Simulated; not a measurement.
Run on HgPt (P4/mmm) — total moment held at 0.9 μB

The calculation used an electronic-structure code, DFT, PBE, all-electron PAW with datasets made for the crystal, scalar-relativistic.

Command: `dft run input.yaml --threads 1 --pin off --max-ram 3072MiB --backend cpu --events-out ev --progress --plain --runs-dir out`

```yaml
crystal:
  lattice:
    - [2.971, 0.0, 0.0]
    - [0.0, 2.971, 0.0]
    - [0.0, 0.0, 3.825]
  atoms:
    - { symbol: Hg, position: [0.0, 0.0, 0.0] }
    - { symbol: Pt, position: [0.5, 0.5, 0.5], spin: 0.9 }
magnetization:
  spin_polarized: true
  initial_magnetization: 0.9
  spin_locking: { lock_magnetization: hard }
kpoints:
  mp_grid: { grid: [11, 11, 9] }
scf:
  occupations: { method: fermi_dirac, width: 0.1 }
  lower_state_search: "off"
hamiltonian:
  xc: pbe
  pseudopotentials: { kind: all_electron, datasets: crystal }
output:
  forces: true
  stress: true
  eigenvalues: false
```

Output:

```
settings of this run that can trade accuracy for cost: output.eigenvalues: false. Do not mix this run's numbers with those of runs without the same settings; the input reference describes each key
hamiltonian.pseudopotentials.datasets: crystal makes datasets for this crystal and solves the spheres of its atoms anew in each pass: cutoff 280.0 eV, the density's 1120.0 eV; for an error of 0.50 meV an atom under PBE, 1.0 meV for the cell; an energy difference from a run of another recipe may be off by several times the error for the cell, under r2SCAN by more, where some 0.1 meV an atom stays a …
Engine: dft
Pseudopotentials: kind: all_electron
Pseudopotential: Hg, paw, valence charge 20, recommended cutoff 280 eV (normal), crystal/all_electron/pbe/scalar/gaussian/Hg, Koelling and Harmon's equation, gaussian nucleus
Pseudopotential: Pt, paw, valence charge 18, recommended cutoff 280 eV (normal), crystal/all_electron/pbe/scalar/gaussian/Pt, Koelling and Harmon's equation, gaussian nucleus
Functional definition: PBE
  parameter kappa = 0.804
  parameter beta = 0.06672455060314922
  exchange = pbe_x(kappa = kappa, mu = beta*pi^2/3)
  correlation = pbe_c(beta = beta)
Crystal: 2 atoms, lattice volume = 33.763 Å³
Basis set: ecut = 280 eV, 355 PW (Γ), exchange–correlation on 36×36×48 points (8 copies of the dense FFT grid, shifted against one another)
Bands: 24, of which v1, the nominal top of the filled ones, is band 19 counted from 1 (18 counted from 0)
Symmetry: 16 space group operations
Space group: P4/mmm (ITA 123), of the structure as read, at distance tolerance 3.2e-5 Å
Magnetic group: BNS 123.339 (UNI 999), of the structure as read, at distance tolerance 3.2e-5 Å
k-points: 105 of 1089
Non-local potential: Hg, projectors of the file, l = 0: 3, l = 1: 2, l = 2: 2
Non-local potential: Pt, projectors of the file, l = 0: 2, l = 1: 2, l = 2: 2
PAW form: soft (Blöchl's): semilocal exchange-correlation on the pseudo side does not see the compensation charge
PAW one-centre angular grid: Hg, 590 points (default); XC on its mesh's 1813 points in the sphere
PAW one-centre angular grid: Pt, 590 points (default); XC on its mesh's 1817 points in the sphere
Initial density: superposition of atomic densities (chi_scale 0.1, normalization cell)
Starting moments: Σ|m| = 0.9 μB on 1 of 2 sites
Initial wavefunctions: pseudopotential atomic-orbital guess
Functional: x = pbe(κ = 0.804, μ = 0.2195149727645171), c = pbe(β = 0.06672455060314922)
iter 1 solved again at ethr=2.80e-3 eV; its pass at ethr=1.00e-1 eV (dr2=1.07e0 eV) is discarded
SCF iter   1: F=—  HF=-1034786.765586 eV  |F-HF|=—  |Δ(HF+E_count)|=         —  Δρ=3.42e-2 (↑3.42e-2 ↓2.52e-2)  dr2=1.11e0  dr2_m=6.49e-2  M=0.900 μB ∫|m|=0.900 μB  β_m=0.30  ethr=2.80e-3  ⟨swp⟩=2.9  Hψ=26122  notcnv=0
preconditioner: auto → Kerker (q_TF=auto, 2.783 Å⁻¹)  [metal: Δε(μ)=0.014 eV  Ē_g=11.991 eV  σ=0.100 eV  W_gap=0.03  n_scr=14 (ndim 8)  ℏωp=30.0 eV  f_vac=0.000  D(μ)=1.39/eV (n_scr^D=14)]
spin=Collinear: Kerker preconditioning applied to the charge; magnetization (m = ρ↑ − ρ↓) channel mixes plain (no charge-response kernel on spin).
[...]
SCF iter   9: F=—  HF=-1034786.452429 eV  |F-HF|=—  |Δ(HF+E_count)|=   6.14e-6  Δρ=1.12e-4 (↑9.29e-5 ↓1.12e-4)  dr2=2.07e-5  dr2_m=3.80e-8  M=0.900 μB ∫|m|=0.900 μB  β_m=0.99  ethr=5.71e-8  ⟨swp⟩=2.0  Hψ=9110  notcnv=0
SCF iter  10: F=—  HF=-1034786.452425 eV  |F-HF|=—  |Δ(HF+E_count)|=   3.92e-6  Δρ=4.16e-5 (↑3.17e-5 ↓4.16e-5)  dr2=1.92e-6  dr2_m=1.04e-8  M=0.900 μB ∫|m|=0.900 μB  β_m=0.99  ethr=5.45e-8  ⟨swp⟩=3.0  Hψ=10079  notcnv=0
SCF iter  11: F=—  HF=-1034786.452424 eV  |F-HF|=—  |Δ(HF+E_count)|=   3.90e-7  Δρ=1.18e-5 (↑9.22e-6 ↓1.18e-5)  dr2=1.92e-7  dr2_m=9.33e-10  M=0.900 μB ∫|m|=0.900 μB  β_m=1.00  ethr=5.05e-9  ⟨swp⟩=3.0  Hψ=10212  notcnv=0
SCF iter  12: F=-1034786.452424 eV  HF=-1034786.452424 eV  |F-HF|=1.57e-8  |Δ(HF+E_count)|=   3.39e-8  Δρ=3.32e-6 (↑2.99e-6 ↓3.32e-6)  dr2=1.99e-8  dr2_m=2.88e-11  M=0.900 μB ∫|m|=0.900 μB  ethr=5.05e-10  ⟨swp⟩=2.4  Hψ=9201  notcnv=0
SCF 1 converged in 12 iterations: F = -1034786.452435 eV  dr2 = 1.99e-8
[...]
Spin contamination: -0.0257 ħ² per cell (⟨S²⟩ above its minimum at these occupations)
Per-site moments (μB) at R_I (Å): [(0.12715803714197654, 1.1718976718306882), (0.6075424697506052, 1.1718976718306882)]
Free energy (F): -1034786.452435 eV
Harris-Foulkes:  -1034786.452435 eV  (|F-HF|=1.57e-8)
Internal energy: -1034786.409372 eV  (E = F + TS)
E sigma→0 (E₀):  -1034786.430904 eV
Entropy (-TS):   -0.043063 eV (-21.532 meV/atom)
Past the cutoff: the bands carry plane waves up to 1.75 times it, of which those up to 1.5 times it add -0.000311 eV an atom, each by itself; the spheres take 0.000265 eV an atom off the energy for waves past 1.75 times it
By the cutoff:   a pressure is off by up to 0.007 GPa (1.2 times the spheres' own share and the shells' term, over an atom's volume, and 0.004 GPa: a bound that held against runs at twice the plane waves)
Past the cutoffs: a stress includes 0.0012 GPa for waves and charges beyond them, in addition to the slope of what the spheres take
In the spheres:  the bands' charges fall short by 1.4e-6 e at most (sound up to 1e-3)
Fermi energy:    26.143440 (↑ 27.236666, ↓ 25.050213) eV
--- Per-component energies (eV) ---
  E_band       = -247.259267
  E_kinetic    = 454.820995
  E_local      = -2789.492493  (includes V_loc(G=0)·N_el)
  E_nonlocal   = 288.333718
  E_hartree    = 1505.923151
  E_xc         = -151.340699
  E_vxc        = -196.217413  (∫ρ·V_xc dr)
  E_paw        = -1040414.611942  (= ΣΔE_a)
  E_vpaw       = -13197.397102  (= ΣTr[D̂ρ^β])
  E_ewald      = -5860.892296
  E_smearing   = -0.043063  (= −TS)
  E_closure    = 12180.850194  (closes the sum)
  Σ components = -1034786.452435   (vs F -1034786.452435, Δ=0.00e0)
  The terms above E_closure are by the made datasets' own strengths, without shells solved beside the bands.
--- Forces (eV/Å), atoms counted from 1 ---
  atom   1  Hg     0.00000000     0.00000000     0.00000000
  atom   2  Pt    -0.00000000    -0.00000000     0.00000000
  max |Σ_I F_I| component: 6.11e-30 eV/Å
--- Stress (GPa, compression-positive) ---
       15.060112       0.000000       0.000000
        0.000000      15.060112       0.000000
        0.000000       0.000000      15.750353
  P = ⅓ Tr σ = 15.2902 GPa (152.902 kbar)
settings of this run that can trade accuracy for cost: output.eigenvalues: false. Do not mix this run's numbers with those of runs without the same settings; the input reference describes each key
```

Site moments (μB): Hg1 0.13, Pt2 0.61. Cell moment 0.90 μB.

The magnetic group in the log treats spin as a scalar label, without spin–orbit coupling.

The runs typed with the search for lower states off end where their start leads. Spin–orbit coupling is left out although heavy atoms are present. None of this fixes the real material's magnetic order: only patterns that fit the cell were computed, at zero temperature, with a functional that can overstate moments.

It took 31 s on 1 thread of Arm Neoverse V2 (shared host), peak memory 0.85 GiB.
